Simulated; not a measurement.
# Co: the effect of functional

Crystal: Co.

```
Co
1.0
     2.52048    0.00000    0.00000
    -1.26024    2.18280    0.00000
     0.00000    0.00000    4.10001
Co
2
Direct
  0.66667 0.33333 0.75000
  0.33333 0.66667 0.25000
```

The cell isn't the ideal one: volume scaled by 1.06.

Alike in all runs:

* Program: an electronic-structure code
* Task: single point
* Potentials or basis: all-electron LAPW, scalar-relativistic
* Cutoff: 301 eV (chosen from the basis error)
* Basis error allowed: 0.001 eV/atom
* k mesh: 12 × 12 × 7
* Occupations: fermi-dirac, width 0.05 eV
* Spin: collinear spin, ferromagnetic start
* Starting moments: [2.0, 2.0] μB

```csv
functional,pressure (GPa),moment (μB)
LDA,?,?
PBEsol,-16.5,3.31
r2SCAN,-11.9,3.59
```

Question: What does the run with functional LDA give?

Answer: Pressure -24.3 GPa; moment 3.24 μB.

Wall-clock times with 2 atoms in the input: LDA single point, 25 s; PBEsol single point, 26 s; r2SCAN single point, 90 s. They ran on 2 threads of AMD EPYC 7R43 (Zen 3). Each time covers all that its run computed. The hosts were shared, and the program was a development build.
